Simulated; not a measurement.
The system is Li2S.

```xyz
3
Lattice="0.0000 2.8445 2.8445 2.8445 0.0000 2.8445 2.8445 2.8445 0.0000" Properties=species:S:1:pos:R:3 pbc="T T T"
S     0.0000    0.0000    0.0000
Li    4.2668    4.2668    4.2668
Li    1.4223    1.4223    1.4223
```

Program: an electronic-structure code. Alike in all runs: potentials or basis all-electron LAPW, scalar-relativistic; no spin polarisation; cell as given; k mesh 8 × 8 × 8; smearing fermi-dirac 0.05 eV.

Q: Order these runs on this cell by their band gap on the k mesh, lowest first.
A. level PBE; cutoff (eV) 167; basis error allowed 0.001 eV/atom
B. level r2SCAN; cutoff (eV) 152; basis error allowed 0.002 eV/atom
C. level LDA; cutoff (eV) 152; basis error allowed 0.002 eV/atom

A: C (3.17 eV), A (3.39 eV), B (3.88 eV).

A k mesh can miss the band edges.

Not every run made on this cell is shown here.

Run times: 3 timed runs behind this (inputs of 3 atoms) took 2.2 to 2.6 s of wall time each, on 2 threads of Arm Neoverse V1 or Intel Xeon Platinum 8375C (Ice Lake). The hosts were shared, so the times are rough. The program was a development build.
